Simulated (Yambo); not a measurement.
# BiSe (Fm-3m) in Yambo: notebook

Runs on BiSe. Level: PBE. Tasks: GW quasiparticle levels.

Program: Yambo 5.3.0. These are calculated values, not measurements. Logs are shortened: lines on timing, memory, paths and dates and some standing lists are left out, and cuts for length are marked.

## Step 1: The structure

It takes space group Fm-3m (No. 225, cubic). Conventional cell: a = 5.990 Å, b = 5.990 Å, c = 5.990 Å, α = 90.00°, β = 90.00°, γ = 90.00°. Bi (site symmetry m-3m) has 6 Se at 3.00 Å as nearest neighbours. Se (site symmetry m-3m) is surrounded by 6 Bi at 3.00 Å.

Measurements of this composition are mostly on another form, of space group No. 164.

## Step 2: GW quasiparticle levels, PBE

Input file gw0.in:

```
gw0
dyson
el_el_corr
rim_cut
HF_and_locXC
ppa
em1d
RandQpts= 1000000
RandGvec= 50 RL
EXXRLvcs= 86 Ry
VXCRLvcs= 86 Ry
Chimod= "HARTREE"
% BndsRnXp
 1 | 76 |
%
NGsBlkXp= 6 Ry
% LongDrXp
 1 | 1 | 1 |
%
PPAPntXp= 27.21138 eV
% GbndRnge
 1 | 76 |
%
GTermKind= "BG"
DysSolver= "n"
ExtendOut
% QPkrange
 1 | 8 | 13 | 22 |
%
```

Input file scf.in:

```
&CONTROL
  calculation = 'scf'
  prefix = 'pwscf'
  outdir = './tmp'
  pseudo_dir = './pseudo'
/
&SYSTEM
  ibrav = 0
  nat = 2
  ntyp = 2
  ecutwfc = 86
  nbnd = 23
  occupations = 'smearing'
  smearing = 'fd'
  degauss = 0.00367493
  force_symmorphic = .true.
/
&ELECTRONS
  conv_thr = 4d-10
  electron_maxstep = 120
  mixing_beta = 0.5
/
ATOMIC_SPECIES
Bi   208.9804 Bi.upf
Se    78.9710 Se.upf
CELL_PARAMETERS angstrom
   0.0000000000    2.9950000000    2.9950000000
   2.9950000000    0.0000000000    2.9950000000
   2.9950000000    2.9950000000    0.0000000000
ATOMIC_POSITIONS crystal
Bi     0.0000000000    0.0000000000    0.0000000000
Se     0.5000000000    0.5000000000    0.5000000000
K_POINTS automatic
8 8 8 0 0 0
```

Input file nscf.in:

```
&CONTROL
  calculation = 'nscf'
  prefix = 'pwscf'
  outdir = './tmp'
  pseudo_dir = './pseudo'
/
&SYSTEM
  ibrav = 0
  nat = 2
  ntyp = 2
  ecutwfc = 86
  nbnd = 76
  occupations = 'smearing'
  smearing = 'fd'
  degauss = 0.00367493
  force_symmorphic = .true.
/
&ELECTRONS
  conv_thr = 1d-08
  diago_full_acc = .true.
  diago_thr_init = 1d-06
/
ATOMIC_SPECIES
Bi   208.9804 Bi.upf
Se    78.9710 Se.upf
CELL_PARAMETERS angstrom
   0.0000000000    2.9950000000    2.9950000000
   2.9950000000    0.0000000000    2.9950000000
   2.9950000000    2.9950000000    0.0000000000
ATOMIC_POSITIONS crystal
Bi     0.0000000000    0.0000000000    0.0000000000
Se     0.5000000000    0.5000000000    0.5000000000
K_POINTS automatic
4 4 4 0 0 0
```

Input file gw0_1.in:

```
gw0
dyson
el_el_corr
rim_cut
HF_and_locXC
ppa
em1d
RandQpts= 1000000
RandGvec= 50 RL
EXXRLvcs= 86 Ry
VXCRLvcs= 86 Ry
Chimod= "HARTREE"
% BndsRnXp
 1 | 76 |
%
NGsBlkXp= 6 Ry
% LongDrXp
 1 | 1 | 1 |
%
PPAPntXp= 27.21138 eV
% GbndRnge
 1 | 76 |
%
GTermKind= "BG"
DysSolver= "n"
ExtendOut
% QPkrange
 1 | 8 | 13 | 22 |
%
GfnQPdb= "E < gw0/ndb.QP"
```

Input file gw0_2.in:

```
gw0
dyson
el_el_corr
rim_cut
HF_and_locXC
ppa
em1d
RandQpts= 1000000
RandGvec= 50 RL
EXXRLvcs= 86 Ry
VXCRLvcs= 86 Ry
Chimod= "HARTREE"
% BndsRnXp
 1 | 76 |
%
NGsBlkXp= 6 Ry
% LongDrXp
 1 | 1 | 1 |
%
PPAPntXp= 27.21138 eV
% GbndRnge
 1 | 76 |
%
GTermKind= "BG"
DysSolver= "n"
ExtendOut
% QPkrange
 1 | 8 | 13 | 22 |
%
GfnQPdb= "E < gw0_1/ndb.QP"
```

Input file gw0_3.in:

```
gw0
dyson
el_el_corr
rim_cut
HF_and_locXC
ppa
em1d
RandQpts= 1000000
RandGvec= 50 RL
EXXRLvcs= 86 Ry
VXCRLvcs= 86 Ry
Chimod= "HARTREE"
% BndsRnXp
 1 | 76 |
%
NGsBlkXp= 6 Ry
% LongDrXp
 1 | 1 | 1 |
%
PPAPntXp= 27.21138 eV
% GbndRnge
 1 | 76 |
%
GTermKind= "BG"
DysSolver= "n"
ExtendOut
% QPkrange
 1 | 8 | 13 | 22 |
%
GfnQPdb= "E < gw0_2/ndb.QP"
```

Potentials or basis: PseudoDojo 0.4.1 SR PBE standard.

The run is started by

```console
$ OMP_NUM_THREADS=1 pw.x -in scf.in > scf.out
$ OMP_NUM_THREADS=1 pw.x -in nscf.in > nscf.out
$ cd tmp/pwscf.save; p2y; mv SAVE ../..; cd ../..
$ OMP_NUM_THREADS=1 yambo
$ OMP_NUM_THREADS=1 yambo -F gw0.in -J gw0 -C gw0_out
$ mkdir -p gw0_1; ln -s $PWD/gw0/ndb.pp* gw0_1/
$ OMP_NUM_THREADS=1 yambo -F gw0_1.in -J gw0_1 -C gw0_1_out
$ # levels in gw0_1/ndb.QP reset to Eo + Z (Sx + Sc(Eo) - Vxc - shift), the shift holding the valence top or Fermi level at zero
$ mkdir -p gw0_2; ln -s $PWD/gw0/ndb.pp* gw0_2/
$ OMP_NUM_THREADS=1 yambo -F gw0_2.in -J gw0_2 -C gw0_2_out
$ # levels in gw0_2/ndb.QP reset to Eo + Z (Sx + Sc(Eo) - Vxc - shift), the shift holding the valence top or Fermi level at zero
$ mkdir -p gw0_3; ln -s $PWD/gw0/ndb.pp* gw0_3/
$ OMP_NUM_THREADS=1 yambo -F gw0_3.in -J gw0_3 -C gw0_3_out
$ # levels in gw0_3/ndb.QP reset to Eo + Z (Sx + Sc(Eo) - Vxc - shift), the shift holding the valence top or Fermi level at zero
```

Yambo's report:

```text
[... sections 02.01 to 02.04 as in the set-up run ...]

  [02.05] Energies & Occupations
  ==============================

  [X] === General ===
  [X] Electronic Temperature                        :  0.258606E-1   300.100    [eV K]
  [X] Bosonic    Temperature                        :  0.258606E-1   300.100    [eV K]
  [X] Finite Temperature mode                       : yes
  [X] El. density                                   :  0.57695E+24 [cm-3]
  [X] Fermi Level                                   :  11.75779 [eV]

  [X] === Gaps and Widths ===
  [X] Conduction Band Min                           :  11.75779 [eV]
  [X] Valence Band Max                              :  11.75779 [eV]
  [X] Filled Bands                                  :  15
  [X] Metallic Bands                                :  16  18
  [X] Empty Bands                                   :   19   76

  [X] === Metallic Characters ===
  [X] N of el / N of met el                         :  31.00000   1.29165
  [X] Average metallic occ.                         :  0.107637

  [WARNING] [X] Metallic system

 [03] Transferred momenta grid and indexing
 ==========================================

 IBZ Q-points                                      :   8
 BZ  Q-points                                      :   64

 K/Q-points units:
 rlu = crystal or reduced units; cc = cartesian coordinates; iku = interal k-units

 Q [1]          [rlu]:  0.000000  0.000000  0.000000
 Q [2]          [rlu]:  0.68966E-17  0.68966E-17  0.25000
 Q [3]          [rlu]: -0.13793E-16 -0.13793E-16 -0.50000
 Q [4]          [rlu]:  0.26126E-16  0.25000      0.25000
 Q [5]          [rlu]: -0.42271E-17  0.25000      0.50000
 Q [6]          [rlu]: -0.13793E-16  0.25000     -0.25000
 Q [7]          [rlu]: -0.52251E-16 -0.50000     -0.50000
 Q [8]          [rlu]:  0.250000 -0.500000 -0.250000

[... 384 lines left out ...]
   B=17 Eo=  0.04 E= -0.73 E-Eo= -0.77 Re(Z)=0.79 Im(Z)=-0.148943E-2 nlXC= -10.5062 lXC= -11.5907 So= -2.06881
   B=18 Eo=  3.05 E=  2.36 E-Eo= -0.69 Re(Z)=0.77 Im(Z)=-0.207073E-2 nlXC= -9.19277 lXC= -12.3487 So= -4.04900
   B=19 Eo=  6.34 E=  6.03 E-Eo= -0.31 Re(Z)=0.77 Im(Z)=-0.636975E-2 nlXC= -5.08744 lXC= -9.88949 So= -5.20220
   B=20 Eo=  6.86 E=  6.69 E-Eo= -0.17 Re(Z)=0.78 Im(Z)= 0.255704E-2 nlXC= -4.07743 lXC= -9.22929 So= -5.36655
   B=21 Eo=  8.21 E=  8.01 E-Eo= -0.20 Re(Z)=0.76 Im(Z)=-0.385266E-2 nlXC= -4.79605 lXC= -10.1117 So= -5.57400
   B=22 Eo=  9.20 E=  9.03 E-Eo= -0.18 Re(Z)=0.79 Im(Z)= -0.03192 nlXC= -4.80605 lXC=-10.33839 So= -5.75341

  QP [eV] @ K [7] (iku): -0.500000  0.000000  0.000000
   B=13 Eo= -6.77 E= -7.56 E-Eo= -0.78 Re(Z)=0.73 Im(Z)= 0.153363E-1 nlXC= -15.7390 lXC= -10.7870 So=  3.88347
   B=14 Eo= -4.88 E= -5.78 E-Eo= -0.90 Re(Z)=0.76 Im(Z)= 0.721076E-2 nlXC= -16.1554 lXC= -11.7858 So=  3.17531
   B=15 Eo= -4.88 E= -5.78 E-Eo= -0.90 Re(Z)=0.76 Im(Z)= 0.793773E-2 nlXC= -16.1554 lXC= -11.7858 So=  3.17556
   B=16 Eo=  2.20 E=  2.10 E-Eo= -0.10 Re(Z)=0.80 Im(Z)=-0.142779E-2 nlXC= -4.43170 lXC= -8.66551 So= -4.36159
   B=17 Eo=  3.88 E=  3.01 E-Eo= -0.87 Re(Z)=0.76 Im(Z)=-0.230274E-2 nlXC= -10.0947 lXC= -13.1840 So= -4.22739
   B=18 Eo=  3.88 E=  3.01 E-Eo= -0.87 Re(Z)=0.76 Im(Z)= 0.201638E-2 nlXC= -10.0947 lXC= -13.1840 So= -4.22647
   B=19 Eo=  4.76 E=  3.91 E-Eo= -0.85 Re(Z)=0.77 Im(Z)=-0.134282E-2 nlXC= -10.5515 lXC= -13.9790 So= -4.53507
   B=20 Eo=  9.94 E= 10.10 E-Eo=  0.16 Re(Z)=0.71 Im(Z)=  0.02587 nlXC= -5.60502 lXC=-11.73864 So= -5.90560
   B=21 Eo= 10.52 E= 10.23 E-Eo= -0.29 Re(Z)=0.73 Im(Z)= -0.03512 nlXC= -5.65430 lXC=-11.16413 So= -5.90327
   B=22 Eo= 11.59 E= 11.16 E-Eo= -0.43 Re(Z)=0.71 Im(Z)= 0.021593 nlXC=-4.225166 lXC=-9.805882 So=-6.184509

  QP [eV] @ K [8] (iku): -0.500000  0.250000  0.000000
   B=13 Eo= -5.98 E= -6.78 E-Eo= -0.81 Re(Z)=0.73 Im(Z)= 0.416571E-2 nlXC= -15.7619 lXC= -11.1181 So=  3.54107
   B=14 Eo= -5.98 E= -6.79 E-Eo= -0.81 Re(Z)=0.74 Im(Z)= 0.305608E-2 nlXC= -15.7619 lXC= -11.1181 So=  3.53984
   B=15 Eo= -2.22 E= -3.05 E-Eo= -0.83 Re(Z)=0.78 Im(Z)=-0.864592E-3 nlXC= -16.3525 lXC= -13.5552 So=  1.72392
   B=16 Eo= -0.22 E= -0.99 E-Eo= -0.76 Re(Z)=0.79 Im(Z)=-0.147374E-2 nlXC= -11.9861 lXC= -11.3344 So=-0.318956
   B=17 Eo=  3.67 E=  3.04 E-Eo= -0.63 Re(Z)=0.77 Im(Z)=-0.139400E-2 nlXC= -8.92131 lXC= -12.3736 So= -4.27415
   B=18 Eo=  3.67 E=  3.04 E-Eo= -0.64 Re(Z)=0.77 Im(Z)=-0.449680E-2 nlXC= -8.92131 lXC= -12.3736 So= -4.27954
   B=19 Eo=  6.08 E=  5.67 E-Eo= -0.41 Re(Z)=0.77 Im(Z)= -0.01066 nlXC= -5.84358 lXC=-10.44745 So= -5.12963
   B=20 Eo=  6.08 E=  5.67 E-Eo= -0.41 Re(Z)=0.77 Im(Z)= -0.01121 nlXC= -5.84358 lXC=-10.44745 So= -5.13015
   B=21 Eo= 10.69 E= 10.60 E-Eo= -0.09 Re(Z)=0.75 Im(Z)= 0.985779E-2 nlXC= -5.46646 lXC= -11.4369 So= -6.08744
   B=22 Eo= 11.38 E= 11.29 E-Eo= -0.09 Re(Z)=0.71 Im(Z)=  0.01609 nlXC= -5.36926 lXC=-11.43232 So= -6.18397

  [WR./gw0//ndb.QP]---------------------------------------------------------------
   Lattice constants                                :  5.659730  5.659730  5.659730
   Coulomb cutoff potential                         : none
   Electronic Temperature                           :  300.1000 [K]
   Bosonic    Temperature                           :  300.1000 [K]
   Green`s function   energies                      : Perdew, Burke & Ernzerhof(X)+Perdew, Burke & Ernzerhof(C)
   wavefunctions                                    : Perdew, Burke & Ernzerhof(X)+Perdew, Burke & Ernzerhof(C)
   PPA    diel. fun.  energies                      : Perdew, Burke & Ernzerhof(X)+Perdew, Burke & Ernzerhof(C)
   wavefunctions                                    : Perdew, Burke & Ernzerhof(X)+Perdew, Burke & Ernzerhof(C)
   QP tot states                                    :   80
   GW solver                                        : Newton
   GW approximation                                 : PPA
   PPA imaginary Energy                             :  27.21138 ev
   RIM G`s                                          :   51
   RIM random pts                                   :  1000000
   dS/dw steps                                      :  2
   dS/dw step                                       :  0.100000 ev
   X G`s                                            :  113 used
   X G`s                                            :  113 disk
   X bands                                          :    1   76
   X poles                                          :  100.0000 o/o
   X e/h E range                                    : -1.000000 -1.000000 ev
   X Hxc Kernel                                     : HARTREE
   X BZ energy Double Grid                          : no
   X Optical Averaged directions                    : none
   Sc/G bands                                       :    1   76
   Sc/G damping                                     :  0.100000 ev
   Sc bands terminator                              : yes
   Sc terminator kind                               : BG
   Sc Terminator pole                               :  40.81708
   Sx RL components                                 :   4957

   QP @ state[ 1 ] K range                          :   1   8
   QP @ state[ 1 ] b range                          :  13  22
   GF energies kind                                 : Perdew, Burke & Ernzerhof(X)+Perdew, Burke & Ernzerhof(C)
   GF WF`s kind                                     : Perdew, Burke & Ernzerhof(X)+Perdew, Burke & Ernzerhof(C)
   Xs energies kind                                 : Perdew, Burke & Ernzerhof(X)+Perdew, Burke & Ernzerhof(C)
   Xs WF`s kind                                     : Perdew, Burke & Ernzerhof(X)+Perdew, Burke & Ernzerhof(C)
```

What came out:

```yaml
Band_gap_on_the_k_mesh_mean-field_level: none (metal or under the smearing width)
```

Quasiparticle terms (eV):
```csv
k point,band,Kohn-Sham level,Vxc,Σx,Σc,Z,result
"(0.000, 0.000, 0.000)",13,-3.31,-12.81,-16.55,2.50,0.76,-3.54
"(0.000, 0.000, 0.000)",14,-3.31,-12.81,-16.55,2.50,0.76,-3.54
"(0.000, 0.000, 0.000)",15,-3.31,-12.81,-16.55,2.50,0.76,-3.54
"(0.000, 0.000, 0.000)",16,2.65,-12.06,-9.06,-4.02,0.77,2.58
"(0.000, 0.000, 0.000)",17,2.65,-12.06,-9.06,-4.02,0.77,2.58
"(0.000, 0.000, 0.000)",18,2.65,-12.06,-9.06,-4.02,0.77,2.58
"(0.000, 0.000, 0.000)",19,5.11,-9.27,-4.55,-4.71,0.80,5.87
"(0.000, 0.000, 0.000)",20,5.11,-9.27,-4.55,-4.71,0.80,5.87
"(0.000, 0.000, 0.000)",21,5.11,-9.27,-4.55,-4.72,0.80,5.87
"(0.000, 0.000, 0.000)",22,6.91,-10.40,-5.32,-5.04,0.79,7.67
"(0.000, 0.000, 0.250)",13,-3.13,-12.86,-16.34,2.31,0.77,-3.31
"(0.000, 0.000, 0.250)",14,-3.13,-12.86,-16.34,2.32,0.77,-3.31
"(0.000, 0.000, 0.250)",15,-2.67,-13.02,-15.92,1.90,0.78,-2.73
"(0.000, 0.000, 0.250)",16,0.35,-11.62,-9.57,-2.81,0.79,0.49
"(0.000, 0.000, 0.250)",17,0.85,-11.45,-9.36,-2.97,0.79,0.90
"(0.000, 0.000, 0.250)",18,0.85,-11.45,-9.36,-2.97,0.79,0.90
"(0.000, 0.000, 0.250)",19,5.20,-9.18,-4.38,-4.83,0.78,5.92
"(0.000, 0.000, 0.250)",20,6.39,-9.48,-4.48,-5.02,0.79,7.12
"(0.000, 0.000, 0.250)",21,6.39,-9.48,-4.48,-5.02,0.79,7.11
"(0.000, 0.000, 0.250)",22,9.91,-10.55,-5.18,-5.72,0.73,10.34
```

Caveat: the k mesh is coarse (spacing up to 0.45 Å⁻¹), so the values aren't converged; the potentials hold a filled d shell without the s and p states of that shell, which can shift GW gaps by tenths of an eV, either way; the plasmon-pole model is rough for a metal; the ground state has no gap, which makes the many-body step unreliable; between passes the levels were reset to the linearisation about the Kohn-Sham level, since this version mixes two points of expansion; the levels printed in its table differ; this version prints the column dSc/dw multiplied by 27.2; the terminator is approximate in this version, by hundredths of an eV; spin-orbit coupling is left out, which moves the levels of the heavy elements.

[end of part 1 of 2]

Timing: the Yambo run behind this (2 atoms in its input) took 22 min of wall time on one thread of Arm Neoverse V2. The host was shared with other jobs. The ground-state run before it isn't counted.
